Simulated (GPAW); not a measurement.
# Al (Fm-3m) in GPAW: a series of runs

One crystal, Al, is run at these levels: PBEsol, PBEsol+D3, PBEsol+D3(BJ), PBEsol+D3(BJ)+ATM, PBEsol+D4; tasks: relaxation of cell and atoms.

Everything below comes from runs of GPAW 26.7.0. Logs are shortened: lines on timing, memory, paths and dates and some standing lists are left out, and cuts for length are marked. The log counts tension as positive stress, the text compression.

### Step 1. The crystal as given

Symmetry: Fm-3m, No. 225, cubic system. The conventional cell has a = 4.050 Å, b = 4.050 Å, c = 4.050 Å, α = 90.00°, β = 90.00°, γ = 90.00°. Around Al (site symmetry m-3m) lie 12 Al at 2.86 Å.

### Step 2. Relaxation of cell and atoms, PBEsol

run.py

```python
from ase import Atoms
from ase.filters import FrechetCellFilter
from ase.io import write
from ase.optimize import BFGS
from gpaw import GPAW, PW, setup_paths

setup_paths.insert(0, '.')

atoms = Atoms(['Al'],
              cell=[[0.0, 2.024805, 2.024805],
                    [2.024805, 0.0, 2.024805],
                    [2.024805, 2.024805, 0.0]],
              scaled_positions=[[0.0, 0.0, 0.0]],
              pbc=True)

calc = GPAW(mode=PW(600),
            xc='PBEsol',
            kpts={'size': (11, 11, 11), 'gamma': True},
            occupations={'name': 'fermi-dirac', 'width': 0.05},
            nbands=7,
            convergence={'density': 1e-05, 'forces': 0.0001},
            maxiter=150,
            txt='gpaw.txt')
atoms.calc = calc
opt = BFGS(FrechetCellFilter(atoms), trajectory='relax.traj', logfile='-')
done = opt.run(fmax=0.02, steps=60)
calc.write('gs.gpw')
write('result.traj', atoms)
print('Converged:', done)
print('Cell:', atoms.cell.cellpar().round(4))
print('Volume:', round(atoms.get_volume(), 4))
print(atoms.get_scaled_positions().round(5))
```

Potentials or basis: PAW data sets generated in the run's folder for this functional, pw.

Command:

```bash
$ gpaw-setup -f PBEsol Al
$ OMP_NUM_THREADS=1 python run.py
```

gpaw.txt:

```text
__  _  _
 | _ |_)|_||  |
 |__||  | ||/\| - 26.7.0

Input parameters:
  mode=PW(ecut=600.0),
  convergence={'density': 1e-05, 'forces': 0.0001},
  kpts=MonkhorstPack(size=(11, 11, 11), gamma=True),
  maxiter=150,
  nbands=7,
  occupations=Occupations(name='fermi-dirac', width=0.05),
  xc=XC(name='PBEsol')

Diagonalizing LCAO Hamiltonian
Converting LCAO to pw mode

       Al

Atoms  # Å, Bohr magnetons
|   | symbol |        x |        y |        z |    initial magnetic moments |
|---|--------|----------|----------|----------|-----------------------------|
| 0 |     Al | 0.000000 | 0.000000 | 0.000000 | ( 0.0000,  0.0000,  0.0000) |

Unit cell  # Å
| periodic |        x |        y |        z |  lengths |    angles |
|----------|----------|----------|----------|----------|-----------|
|      yes | 0.000000 | 2.024805 | 2.024805 | 2.863507 | 60.000000 |
|      yes | 2.024805 | 0.000000 | 2.024805 | 2.863507 | 60.000000 |
|      yes | 2.024805 | 2.024805 | 0.000000 | 2.863507 | 60.000000 |

Number of symmetries: 48
Symmetry operations  # r_c * U_cc + t_c -> r_c
|    | kind |            matrix            |
|----|------|------------------------------|
|  0 |  σ   |  1, 0, 0,  1, 0,-1,  1,-1, 0 |
|  1 |  C2  |  1, 0, 0,  1,-1, 0,  1, 0,-1 |
|  2 |  E   |  1, 0, 0,  0, 1, 0,  0, 0, 1 |
|  3 |  σ   |  1, 0, 0,  0, 0, 1,  0, 1, 0 |
|  4 |  C4  |  1, 0,-1,  1, 0, 0,  1,-1, 0 |
|  5 |  S6  |  1, 0,-1,  1,-1, 0,  1, 0, 0 |
|  6 |  σ   |  1, 0,-1,  0, 1,-1,  0, 0,-1 |
|  7 |  C3  |  1, 0,-1,  0, 0,-1,  0, 1,-1 |
|  8 |  S6  |  1,-1, 0,  1, 0, 0,  1, 0,-1 |
|  9 |  C4  |  1,-1, 0,  1, 0,-1,  1, 0, 0 |
| 10 |  C3  |  1,-1, 0,  0,-1, 1,  0,-1, 0 |
| 11 |  σ   |  1,-1, 0,  0,-1, 0,  0,-1, 1 |
| 12 |  σ   |  0, 1, 0,  1, 0, 0,  0, 0, 1 |
| 13 |  C4  |  0, 1, 0,  0, 1,-1, -1, 1, 0 |
| 14 |  C3  |  0, 1, 0,  0, 0, 1,  1, 0, 0 |
| 15 |  S6  |  0, 1, 0, -1, 1, 0,  0, 1,-1 |
| 16 |  C2  |  0, 1,-1,  1, 0,-1,  0, 0,-1 |
| 17 |  σ   |  0, 1,-1,  0, 1, 0, -1, 1, 0 |
| 18 |  S4  |  0, 1,-1,  0, 0,-1,  1, 0,-1 |
| 19 |  C4  |  0, 1,-1, -1, 1, 0,  0, 1, 0 |
| 20 |  C3  |  0, 0, 1,  1, 0, 0,  0, 1, 0 |
| 21 |  σ   |  0, 0, 1,  0, 1, 0,  1, 0, 0 |
| 22 |  S6  |  0, 0, 1,  0,-1, 1, -1, 0, 1 |
| 23 |  C4  |  0, 0, 1, -1, 0, 1,  0,-1, 1 |
| 24 |  S4  |  0, 0,-1,  1, 0,-1,  0, 1,-1 |
| 25 |  C3  |  0, 0,-1,  0, 1,-1,  1, 0,-1 |
| 26 |  C2  |  0, 0,-1,  0,-1, 0, -1, 0, 0 |
| 27 |  S6  |  0, 0,-1, -1, 0, 0,  0,-1, 0 |
| 28 |  S4  |  0,-1, 1,  1,-1, 0,  0,-1, 0 |
| 29 |  C4  |  0,-1, 1,  0, 0, 1, -1, 0, 1 |
| 30 |  C2  |  0,-1, 1,  0,-1, 0,  1,-1, 0 |
| 31 |  σ   |  0,-1, 1, -1, 0, 1,  0, 0, 1 |
| 32 |  C3  |  0,-1, 0,  1,-1, 0,  0,-1, 1 |
| 33 |  S6  |  0,-1, 0,  0, 0,-1, -1, 0, 0 |
[... 139 lines left out ...]
Energy contributions:
  Kinetic:           3.821454
  Coulomb:          -1.948425
  Zero:             -0.006833
  External:          0.000000
  Xc:               -5.955876
  Entropy:          -0.003996
  Spinorbit:         0.000000
  ----------------------------
  Free energy:      -4.093676
  Extrapolated:     -4.091678

dipole moment: (-6.959578, -6.959578, -6.959578)  # |e|*Ang

Fermi level: 7.054
Eigenvalues  # (at kpt = [0.000, 0.000, 0.000])
| band index |      eig [eV] | occ [0-2] |
|------------|---------------|-----------|
|          0 |        -4.046 |     2.000 |
|          1 |        19.629 |     0.000 |
|          2 |        19.629 |     0.000 |
|          3 |        19.629 |     0.000 |
|          4 |        21.051 |     0.000 |
|          5 |        21.051 |     0.000 |
|          6 |        21.051 |     0.000 |

No gap
No difference between direct/indirect transitions

Stress tensor  # eV/Ang^3
|         x |         y |        z |
|-----------|-----------|----------|
|  0.011108 | -0.000000 | 0.000000 |
| -0.000000 |  0.011108 | 0.000000 |
|  0.000000 |  0.000000 | 0.011108 |

Forces  # eV/Ang
|       x |       y |       z |
|---------|---------|---------|
| 0.00000 | 0.00000 | 0.00000 |  # Al   0

Interpolating wave functions to new cell

       Al

Atoms  # Å, Bohr magnetons
|   | symbol |        x |        y |        z |    initial magnetic moments |
|---|--------|----------|----------|----------|-----------------------------|
| 0 |     Al | 0.000000 | 0.000000 | 0.000000 | ( 0.0000,  0.0000,  0.0000) |

Unit cell  # Å
| periodic |        x |        y |        z |  lengths |    angles |
|----------|----------|----------|----------|----------|-----------|
|      yes | 0.000000 | 2.019477 | 2.019477 | 2.855972 | 60.000000 |
|      yes | 2.019477 | 0.000000 | 2.019477 | 2.855972 | 60.000000 |
|      yes | 2.019477 | 2.019477 | 0.000000 | 2.855972 | 60.000000 |

Number of symmetries: 48
Symmetry operations  # r_c * U_cc + t_c -> r_c
|    | kind |            matrix            |
|----|------|------------------------------|
|  0 |  σ   |  1, 0, 0,  1, 0,-1,  1,-1, 0 |
|  1 |  C2  |  1, 0, 0,  1,-1, 0,  1, 0,-1 |
|  2 |  E   |  1, 0, 0,  0, 1, 0,  0, 0, 1 |
|  3 |  σ   |  1, 0, 0,  0, 0, 1,  0, 1, 0 |
|  4 |  C4  |  1, 0,-1,  1, 0, 0,  1,-1, 0 |
|  5 |  S6  |  1, 0,-1,  1,-1, 0,  1, 0, 0 |
|  6 |  σ   |  1, 0,-1,  0, 1,-1,  0, 0,-1 |
|  7 |  C3  |  1, 0,-1,  0, 0,-1,  0, 1,-1 |
|  8 |  S6  |  1,-1, 0,  1, 0, 0,  1, 0,-1 |
|  9 |  C4  |  1,-1, 0,  1, 0,-1,  1, 0, 0 |
| 10 |  C3  |  1,-1, 0,  0,-1, 1,  0,-1, 0 |
| 11 |  σ   |  1,-1, 0,  0,-1, 0,  0,-1, 1 |
| 12 |  σ   |  0, 1, 0,  1, 0, 0,  0, 0, 1 |
| 13 |  C4  |  0, 1, 0,  0, 1,-1, -1, 1, 0 |
| 14 |  C3  |  0, 1, 0,  0, 0, 1,  1, 0, 0 |
| 15 |  S6  |  0, 1, 0, -1, 1, 0,  0, 1,-1 |
| 16 |  C2  |  0, 1,-1,  1, 0,-1,  0, 0,-1 |
| 17 |  σ   |  0, 1,-1,  0, 1, 0, -1, 1, 0 |
| 18 |  S4  |  0, 1,-1,  0, 0,-1,  1, 0,-1 |
| 19 |  C4  |  0, 1,-1, -1, 1, 0,  0, 1, 0 |
| 20 |  C3  |  0, 0, 1,  1, 0, 0,  0, 1, 0 |
| 21 |  σ   |  0, 0, 1,  0, 1, 0,  1, 0, 0 |
| 22 |  S6  |  0, 0, 1,  0,-1, 1, -1, 0, 1 |
| 23 |  C4  |  0, 0, 1, -1, 0, 1,  0,-1, 1 |
| 24 |  S4  |  0, 0,-1,  1, 0,-1,  0, 1,-1 |
| 25 |  C3  |  0, 0,-1,  0, 1,-1,  1, 0,-1 |
| 26 |  C2  |  0, 0,-1,  0,-1, 0, -1, 0, 0 |
| 27 |  S6  |  0, 0,-1, -1, 0, 0,  0,-1, 0 |
| 28 |  S4  |  0,-1, 1,  1,-1, 0,  0,-1, 0 |
| 29 |  C4  |  0,-1, 1,  0, 0, 1, -1, 0, 1 |
| 30 |  C2  |  0,-1, 1,  0,-1, 0,  1,-1, 0 |
| 31 |  σ   |  0,-1, 1, -1, 0, 1,  0, 0, 1 |
| 32 |  C3  |  0,-1, 0,  1,-1, 0,  0,-1, 1 |
| 33 |  S6  |  0,-1, 0,  0, 0,-1, -1, 0, 0 |
[... 138 lines left out ...]
Energy contributions:
  Kinetic:           4.096394
  Coulomb:          -2.154709
  Zero:             -0.007038
  External:          0.000000
  Xc:               -6.025542
  Entropy:          -0.003980
  Spinorbit:         0.000000
  ----------------------------
  Free energy:      -4.094876
  Extrapolated:     -4.092885

dipole moment: (-6.940628, -6.940628, -6.940628)  # |e|*Ang

Fermi level: 7.128
Eigenvalues  # (at kpt = [0.000, 0.000, 0.000])
| band index |      eig [eV] | occ [0-2] |
|------------|---------------|-----------|
|          0 |        -4.025 |     2.000 |
|          1 |        19.749 |     0.000 |
|          2 |        19.749 |     0.000 |
|          3 |        19.749 |     0.000 |
|          4 |        21.230 |     0.000 |
|          5 |        21.230 |     0.000 |
|          6 |        21.230 |     0.000 |

No gap
No difference between direct/indirect transitions

Stress tensor  # eV/Ang^3
|         x |         y |        z |
|-----------|-----------|----------|
|  0.007305 | -0.000000 | 0.000000 |
| -0.000000 |  0.007305 | 0.000000 |
|  0.000000 |  0.000000 | 0.007305 |

Forces  # eV/Ang
|        x |       y |       z |
|----------|---------|---------|
| -0.00000 | 0.00000 | 0.00000 |  # Al   0

Interpolating wave functions to new cell

       Al

Atoms  # Å, Bohr magnetons
|   | symbol |         x |        y |        z |    initial magnetic moments |
|---|--------|-----------|----------|----------|-----------------------------|
| 0 |     Al | -0.000000 | 0.000000 | 0.000000 | ( 0.0000,  0.0000,  0.0000) |

Unit cell  # Å
| periodic |         x |         y |         z |  lengths |    angles |
|----------|-----------|-----------|-----------|----------|-----------|
|      yes | -0.000000 |  2.009516 |  2.009516 | 2.841885 | 60.000000 |
|      yes |  2.009516 | -0.000000 |  2.009516 | 2.841885 | 60.000000 |
|      yes |  2.009516 |  2.009516 | -0.000000 | 2.841885 | 60.000000 |

Number of symmetries: 48
Symmetry operations  # r_c * U_cc + t_c -> r_c
|    | kind |            matrix            |
|----|------|------------------------------|
|  0 |  σ   |  1, 0, 0,  1, 0,-1,  1,-1, 0 |
|  1 |  C2  |  1, 0, 0,  1,-1, 0,  1, 0,-1 |
|  2 |  E   |  1, 0, 0,  0, 1, 0,  0, 0, 1 |
|  3 |  σ   |  1, 0, 0,  0, 0, 1,  0, 1, 0 |
|  4 |  C4  |  1, 0,-1,  1, 0, 0,  1,-1, 0 |
|  5 |  S6  |  1, 0,-1,  1,-1, 0,  1, 0, 0 |
|  6 |  σ   |  1, 0,-1,  0, 1,-1,  0, 0,-1 |
|  7 |  C3  |  1, 0,-1,  0, 0,-1,  0, 1,-1 |
|  8 |  S6  |  1,-1, 0,  1, 0, 0,  1, 0,-1 |
|  9 |  C4  |  1,-1, 0,  1, 0,-1,  1, 0, 0 |
| 10 |  C3  |  1,-1, 0,  0,-1, 1,  0,-1, 0 |
| 11 |  σ   |  1,-1, 0,  0,-1, 0,  0,-1, 1 |
| 12 |  σ   |  0, 1, 0,  1, 0, 0,  0, 0, 1 |
| 13 |  C4  |  0, 1, 0,  0, 1,-1, -1, 1, 0 |
| 14 |  C3  |  0, 1, 0,  0, 0, 1,  1, 0, 0 |
| 15 |  S6  |  0, 1, 0, -1, 1, 0,  0, 1,-1 |
| 16 |  C2  |  0, 1,-1,  1, 0,-1,  0, 0,-1 |
| 17 |  σ   |  0, 1,-1,  0, 1, 0, -1, 1, 0 |
| 18 |  S4  |  0, 1,-1,  0, 0,-1,  1, 0,-1 |
| 19 |  C4  |  0, 1,-1, -1, 1, 0,  0, 1, 0 |
| 20 |  C3  |  0, 0, 1,  1, 0, 0,  0, 1, 0 |
| 21 |  σ   |  0, 0, 1,  0, 1, 0,  1, 0, 0 |
| 22 |  S6  |  0, 0, 1,  0,-1, 1, -1, 0, 1 |
| 23 |  C4  |  0, 0, 1, -1, 0, 1,  0,-1, 1 |
| 24 |  S4  |  0, 0,-1,  1, 0,-1,  0, 1,-1 |
| 25 |  C3  |  0, 0,-1,  0, 1,-1,  1, 0,-1 |
| 26 |  C2  |  0, 0,-1,  0,-1, 0, -1, 0, 0 |
| 27 |  S6  |  0, 0,-1, -1, 0, 0,  0,-1, 0 |
| 28 |  S4  |  0,-1, 1,  1,-1, 0,  0,-1, 0 |
| 29 |  C4  |  0,-1, 1,  0, 0, 1, -1, 0, 1 |
| 30 |  C2  |  0,-1, 1,  0,-1, 0,  1,-1, 0 |
| 31 |  σ   |  0,-1, 1, -1, 0, 1,  0, 0, 1 |
| 32 |  C3  |  0,-1, 0,  1,-1, 0,  0,-1, 1 |
| 33 |  S6  |  0,-1, 0,  0, 0,-1, -1, 0, 0 |
[... 138 lines left out ...]
Energy contributions:
  Kinetic:           4.625492
  Coulomb:          -2.552124
  Zero:             -0.007431
  External:          0.000000
  Xc:               -6.157728
  Entropy:          -0.003949
  Spinorbit:         0.000000
  ----------------------------
  Free energy:      -4.095739
  Extrapolated:     -4.093765

dipole moment: (-6.905210, -6.905210, -6.905210)  # |e|*Ang

Fermi level: 7.268
Eigenvalues  # (at kpt = [0.000, 0.000, 0.000])
| band index |      eig [eV] | occ [0-2] |
|------------|---------------|-----------|
|          0 |        -3.986 |     2.000 |
|          1 |        19.974 |     0.000 |
|          2 |        19.974 |     0.000 |
|          3 |        19.974 |     0.000 |
|          4 |        21.569 |     0.000 |
|          5 |        21.569 |     0.000 |
|          6 |        21.569 |     0.000 |

No gap
No difference between direct/indirect transitions

Stress tensor  # eV/Ang^3
|         x |         y |         z |
|-----------|-----------|-----------|
| -0.000209 |  0.000000 | -0.000000 |
|  0.000000 | -0.000209 | -0.000000 |
| -0.000000 | -0.000000 | -0.000209 |

Forces  # eV/Ang
|       x |       y |       z |
|---------|---------|---------|
| 0.00000 | 0.00000 | 0.00000 |  # Al   0

# Writing to gs.gpw (mode='')
```

Run time: 27 s. Hardware: 1 thread of Arm Neoverse N1, shared host; peak memory 0.14 GiB.

What came out:

```yaml
Free_energy: -4.0957 eV
Relaxed_volume: 16.23 Å³/atom
Relaxed_cell: a = 2.842 Å, b = 2.842 Å, c = 2.842 Å, α = 60.00°, β = 60.00°, γ = 60.00°
Space_group_after_relaxing_to_0.05_Å: Fm-3m (No. 225)
Energy_gained_by_relaxing: 2.1 meV/atom
Ionic_steps: 3
Pressure_after_relaxing: 0.0 GPa
Band_gap_on_the_k_mesh: none (metal or under the smearing width)
```

The path:
| step | energy change (eV) | largest force (eV/Å) | pressure (GPa) | volume (Å³) |
| --- | --- | --- | --- | --- |
| 1 | 0.0000 | 0.0000 | -1.78 | 16.60 |
| 2 | -0.0012 | 0.0000 | -1.17 | 16.47 |
| 3 | -0.0021 | 0.0000 | 0.03 | 16.23 |

Final structure:
```
CELL_PARAMETERS angstrom
0.00000 2.00952 2.00952
2.00952 0.00000 2.00952
2.00952 2.00952 0.00000
ATOMIC_POSITIONS crystal
Al 0.00000 0.00000 0.00000
```

Caveat: the real-space grid changes only in steps as the cell moves.

### Step 3. Relaxation of cell and atoms, PBEsol+D3

run.py, as its differences from that of step 2:

```diff
@@ -1,2 +1,3 @@
 from ase import Atoms
+from ase.calculators.mixing import SumCalculator
 from ase.filters import FrechetCellFilter
@@ -4,2 +5,3 @@
 from ase.optimize import BFGS
+from dftd3.ase import DFTD3
 from gpaw import GPAW, PW, setup_paths
@@ -23,3 +25,3 @@
             txt='gpaw.txt')
-atoms.calc = calc
+atoms.calc = SumCalculator([calc, DFTD3(method='pbesol', damping='d3zero')])
 opt = BFGS(FrechetCellFilter(atoms), trajectory='relax.traj', logfile='-')
```

Potentials or basis: PAW data sets generated in the run's folder for this functional, pw.

Command:

```bash
$ gpaw-setup -f PBEsol Al
$ OMP_NUM_THREADS=1 python run.py
```

gpaw.txt:

```text
__  _  _
 | _ |_)|_||  |
 |__||  | ||/\| - 26.7.0

Input parameters:
  mode=PW(ecut=600.0),
  convergence={'density': 1e-05, 'forces': 0.0001},
  kpts=MonkhorstPack(size=(11, 11, 11), gamma=True),
  maxiter=150,
  nbands=7,
  occupations=Occupations(name='fermi-dirac', width=0.05),
  xc=XC(name='PBEsol')

Diagonalizing LCAO Hamiltonian
Converting LCAO to pw mode

       Al

Atoms  # Å, Bohr magnetons
|   | symbol |        x |        y |        z |    initial magnetic moments |
|---|--------|----------|----------|----------|-----------------------------|
| 0 |     Al | 0.000000 | 0.000000 | 0.000000 | ( 0.0000,  0.0000,  0.0000) |

Unit cell  # Å
| periodic |        x |        y |        z |  lengths |    angles |
[... 461 lines left out ...]
|   | symbol |         x |        y |         z |    initial magnetic moments |
|---|--------|-----------|----------|-----------|-----------------------------|
| 0 |     Al | -0.000000 | 0.000000 | -0.000000 | ( 0.0000,  0.0000,  0.0000) |

Unit cell  # Å
| periodic |         x |         y |        z |  lengths |    angles |
|----------|-----------|-----------|----------|----------|-----------|
|      yes | -0.000000 |  1.995902 | 1.995902 | 2.822632 | 60.000000 |
|      yes |  1.995902 | -0.000000 | 1.995902 | 2.822632 | 60.000000 |
|      yes |  1.995902 |  1.995902 | 0.000000 | 2.822632 | 60.000000 |

Number of symmetries: 48
Symmetry operations  # r_c * U_cc + t_c -> r_c
|    | kind |            matrix            |
|----|------|------------------------------|
|  0 |  σ   |  1, 0, 0,  1, 0,-1,  1,-1, 0 |
|  1 |  C2  |  1, 0, 0,  1,-1, 0,  1, 0,-1 |
|  2 |  E   |  1, 0, 0,  0, 1, 0,  0, 0, 1 |
|  3 |  σ   |  1, 0, 0,  0, 0, 1,  0, 1, 0 |
|  4 |  C4  |  1, 0,-1,  1, 0, 0,  1,-1, 0 |
|  5 |  S6  |  1, 0,-1,  1,-1, 0,  1, 0, 0 |
|  6 |  σ   |  1, 0,-1,  0, 1,-1,  0, 0,-1 |
|  7 |  C3  |  1, 0,-1,  0, 0,-1,  0, 1,-1 |
|  8 |  S6  |  1,-1, 0,  1, 0, 0,  1, 0,-1 |
[... 189 lines left out ...]
No gap
No difference between direct/indirect transitions

Stress tensor  # eV/Ang^3
|         x |         y |         z |
|-----------|-----------|-----------|
| -0.011363 |  0.000000 |  0.000000 |
|  0.000000 | -0.011363 | -0.000000 |
|  0.000000 | -0.000000 | -0.011363 |

Forces  # eV/Ang
|        x |       y |       z |
|----------|---------|---------|
| -0.00000 | 0.00000 | 0.00000 |  # Al   0

# Writing to gs.gpw (mode='')
```

stdout:

```text
Step          Energy          fmax
BFGS:    0       -4.219493        0.345338
BFGS:    1       -4.223748        0.226838
BFGS:    2       -4.226840        0.012745
Converged: True
Cell: [ 2.8226  2.8226  2.8226 60.     60.     60.    ]
Volume: 15.9019
[[0. 0. 0.]]
```

Run time: 25 s. Hardware: 1 thread of Arm Neoverse N1, shared host; peak memory 0.15 GiB.

Results:

- Free energy: -4.2288 eV
- Relaxed volume: 15.90 Å³/atom
- Relaxed cell: a = 2.823 Å, b = 2.823 Å, c = 2.823 Å, α = 60.00°, β = 60.00°, γ = 60.00°
- Space group after relaxing (to 0.05 Å): Fm-3m (No. 225)
- Energy gained by relaxing: 7.3 meV/atom
- Ionic steps: 3
- Pressure after relaxing: 0.1 GPa
- Band gap on the k mesh: none (metal or under the smearing width)
- Dispersion energy per atom: -0.135 eV

Step by step:
| step | energy change (eV) | largest force (eV/Å) | pressure (GPa) | volume (Å³) |
| --- | --- | --- | --- | --- |
| 1 | 0.0000 | 0.0000 | -3.33 | 16.60 |
| 2 | -0.0043 | 0.0000 | -2.22 | 16.36 |
| 3 | -0.0073 | 0.0000 | 0.13 | 15.90 |

Final structure:
```
CELL_PARAMETERS angstrom
0.00000 1.99590 1.99590
1.99590 0.00000 1.99590
1.99590 1.99590 0.00000
ATOMIC_POSITIONS crystal
Al 0.00000 0.00000 0.00000
```

Caveat: the real-space grid changes only in steps as the cell moves; pairwise dispersion overbinds metals, which lowers pressure and volume.

### Step 4. Relaxation of cell and atoms, PBEsol+D3(BJ)

run.py, as its differences from that of step 3:

```diff
@@ -25,3 +25,3 @@
             txt='gpaw.txt')
-atoms.calc = SumCalculator([calc, DFTD3(method='pbesol', damping='d3zero')])
+atoms.calc = SumCalculator([calc, DFTD3(method='pbesol', damping='d3bj')])
 opt = BFGS(FrechetCellFilter(atoms), trajectory='relax.traj', logfile='-')
```

Command:

```bash
$ gpaw-setup -f PBEsol Al
$ OMP_NUM_THREADS=1 python run.py
```

Run time: 30 s. Hardware: 1 thread of Arm Neoverse N1, shared host; peak memory 0.15 GiB.

Results (log left out):

- Free energy: -4.4245 eV
- Relaxed volume: 15.63 Å³/atom
- Relaxed cell: a = 2.806 Å, b = 2.806 Å, c = 2.806 Å, α = 60.00°, β = 60.00°, γ = 60.00°
- Space group after relaxing (to 0.05 Å): Fm-3m (No. 225)
- Energy gained by relaxing: 15.8 meV/atom
- Ionic steps: 4
- Pressure after relaxing: 0.0 GPa
- Band gap on the k mesh: none (metal or under the smearing width)
- Dispersion energy per atom: -0.335 eV

Step by step:
| step | energy change (eV) | largest force (eV/Å) | pressure (GPa) | volume (Å³) |
| --- | --- | --- | --- | --- |
| 1 | 0.0000 | 0.0000 | -4.88 | 16.60 |
| 2 | -0.0091 | 0.0000 | -3.29 | 16.25 |
| 3 | -0.0157 | 0.0000 | 0.27 | 15.58 |
| 4 | -0.0158 | 0.0000 | -0.01 | 15.63 |

Final structure:
```yaml
crystal:
  lattice:
    - [0.00000, 1.98431, 1.98431]
    - [1.98431, 0.00000, 1.98431]
    - [1.98431, 1.98431, 0.00000]
  atoms:
    - { symbol: Al, position: [0.00000, 0.00000, 0.00000] }
```

Levels at points of the mesh, in eV from the Fermi level:
| k point | band 1 | band 2 | band 3 | band 4 |
| --- | --- | --- | --- | --- |
| (0.00, 0.00, 0.00) | -11.51 | 12.93 | 12.93 | 12.93 |

Caveat: the real-space grid changes only in steps as the cell moves; pairwise dispersion overbinds metals, which lowers pressure and volume.

(Continued in part 2 of 2.)
